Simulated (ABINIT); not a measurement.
Li2O:

```
O Li
1.0
     0.00000    2.32685    2.32685
     2.32685    0.00000    2.32685
     2.32685    2.32685    0.00000
O Li
1 2
Direct
  0.00000 0.00000 0.00000
  0.25000 0.25000 0.25000
  0.75000 0.75000 0.75000
```

The cell comes from a database or a generator and needn't be the stable form of this composition.

Base run:

| Item | Value |
| --- | --- |
| Program | ABINIT 10.8.3 (patched build) |
| Functional | RPBE |
| Potentials or basis | JTH PAW PBE v2.0 |
| Cutoff | 762 eV |
| k mesh | 10 × 10 × 10 |
| Occupations | fermi-dirac, width 0.05 eV |
| Spin | no spin polarisation |

Its results: band gap on the k mesh 5.07 eV, indirect (least direct gap 5.18 eV); pressure 1.9 GPa.

Q: After a change of settings the same cell gave: band gap on the k mesh 4.97 eV, indirect (least direct gap 5.11 eV); pressure -1.8 GPa. Which change was it?
A. functional from RPBE to r2SCAN
B. functional from RPBE to AM05
C. functional from RPBE to BLYP
D. functional from RPBE to PW91

A: D.

PW91 binds more tightly than RPBE, so the same cell stands under less pressure.

Caveats: the PAW data sets were made with another functional, which shifts forces and pressure a little.

Runs at the PBE level aren't shown here.

Time and hardware: 10 timed runs behind this (inputs of 3 atoms) took 14 to 50 s of wall time each (median 19 s), on one thread of Arm Neoverse V2. Among them: RPBE single point, 16 s; BLYP single point, 18 s; AM05 single point, 20 s; PW91 single point, 22 s; r2SCAN single point, 48 s; SCAN single point, 50 s. This isn't a like-for-like benchmark. The hosts were shared with other jobs.
